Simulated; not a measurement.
## Notes on ScCuO₂

```xyz
8
Lattice="3.2390 0.0000 0.0000 -1.6195 2.8050 0.0000 0.0000 0.0000 11.3761" Properties=species:S:1:pos:R:3 pbc="T T T"
Sc    0.0000    0.0000    0.0000
Sc    0.0000    0.0000    5.6881
O    -0.0002    1.8701    1.0170
O     1.6193    0.9349    6.7051
O    -0.0002    1.8701    4.6710
O     1.6195    0.9352   10.3591
Cu   -0.0002    1.8701    2.8440
Cu    1.6193    0.9349    8.5321
```

The numbers come from plane-wave PAW DFT: r2SCAN, no spin polarisation, 500 eV, 9×9×3 Γ-centred k points, fermi-dirac occupations (width 0.016 eV). Nothing was relaxed.

What is the band gap?

The gap is 2.57 eV, indirect (the least direct gap found is 2.58 eV). A semilocal functional usually gives too small a gap.

What does the stress say?

The pressure is -2.3 GPa (compression positive), so with the atoms held at these fractions the cell would first shrink.

Describe some of the short contacts.

O–Cu at 1.83 Å: least valence density 0.85 e/Å³ and ELF 0.23 there. Sc–O at 2.13 Å: least valence density 0.47 e/Å³ and ELF 0.14 there. These are pseudo-fields; inside the PAW spheres they differ from the all-electron ones.

Which orbitals make up the band edges?

Within 0.7 eV of the edges, the states project mainly on Cu d (73 %) and O p (18 %) below the gap and on Sc d (52 %) and Cu s (14 %) above it.

Are the atoms at rest?

Nearly at rest: the largest force is 0.036 eV/Å.

Origin: a database entry at a rescaled volume.

The run behind this (8 atoms in its input) took 97 s on one thread (processor not recorded). The program was a development build.
